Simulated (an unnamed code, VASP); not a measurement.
Given: the input of a run of VASP 6.6.1 on LuH2.

Contents of INCAR:

```
SYSTEM = LuH2
PREC     = Accurate       ! precision mode
ENCUT    = 520            ! plane-wave cutoff, eV
EDIFF    = 1E-6           ! SCF threshold, eV
ISMEAR   = -1             ! smearing method
SIGMA    = 0.05           ! smearing width, eV
LREAL    = .FALSE.        ! projectors in reciprocal space
LASPH    = .TRUE.         ! aspherical terms in the spheres
NELM     = 100            ! most SCF steps
ALGO     = Normal         ! electronic algorithm
ISIF     = 2              ! what is computed and relaxed
LWAVE    = .FALSE.        ! write WAVECAR
LCHARG   = .FALSE.        ! write CHGCAR
GGA      = PS             ! functional
NBANDS   = 20             ! bands
```

KPOINTS

```
regular mesh
0
G
  9 9 9
  0 0 0
```

The input POSCAR:

```
LuH2
1.0
    0.0000000000      2.5331660486      2.5331660486
    2.5331660486      0.0000000000      2.5331660486
    2.5331660486      2.5331660486      0.0000000000
Lu H
1 2
Direct
    0.0000000000      0.0000000000      0.0000000000
    0.7500000000      0.7500000000      0.7500000000
    0.2500000000      0.2500000000      0.2500000000
```

Potentials or basis: VASP PAW PBE potentials, release 64 (Lu, H).

Run with:

```sh
$ cat potpaw_PBE.64/Lu/POTCAR potpaw_PBE.64/H/POTCAR > POTCAR
$ mpirun -np 1 vasp_std > vasp.out
```

Translate it to the unnamed code. Potentials there: all-electron LAPW, scalar-relativistic.

As run (the cutoff follows the program's own potentials):

The input input.yaml:

```yaml
crystal:
  lattice:
    - [0.0, 2.5331660486, 2.5331660486]
    - [2.5331660486, 0.0, 2.5331660486]
    - [2.5331660486, 2.5331660486, 0.0]
  atoms:
    - { symbol: Lu, position: [0.0, 0.0, 0.0] }
    - { symbol: H, position: [0.75, 0.75, 0.75] }
    - { symbol: H, position: [0.25, 0.25, 0.25] }
kpoints:
  mp_grid: { grid: [9, 9, 9] }
scf:
  occupations: { method: fermi_dirac, width: 0.05 }
hamiltonian:
  xc: pbesol
  pseudopotentials: { kind: all_electron, lapw: { basis_error: 0.001 } }
output:
  forces: true
  stress: true
  eigenvalues: true
```

Potentials or basis: all-electron LAPW, scalar-relativistic.

The run is started by

```console
$ dft run input.yaml --threads 2 --pin off --max-ram 8192MiB --backend cpu --events-out ev --progress --plain --runs-dir out
```

Both were run:

|  | VASP | unnamed code | unnamed code less VASP |
| --- | --- | --- | --- |
| gap on the k mesh at the Fermi level (eV) | none | none | - |
| pressure (GPa) | -5.4 | -5.6 | -0.17 |

A gap of «none» marks a metal or a gap that the smearing closes. The unnamed code ran all-electron here, so the differences hold the error of VASP's frozen core and of both bases.

Caveats: the PAW data sets were made with another functional, which shifts forces and pressure a little (VASP). The runs have no spin-orbit coupling, so splittings on Lu are missing.

Run times:

- unnamed code: 3.5 s of wall time on 2 threads of an Arm Neoverse V2, started by `dft run input.yaml --threads 2 --pin off --max-ram 8192MiB --backend cpu --events-out ev --progress --plain --runs-dir out`.

Each run was timed once on a shared host, so it is rough. A time includes anything else that the run computed. The unnamed code was a development build.
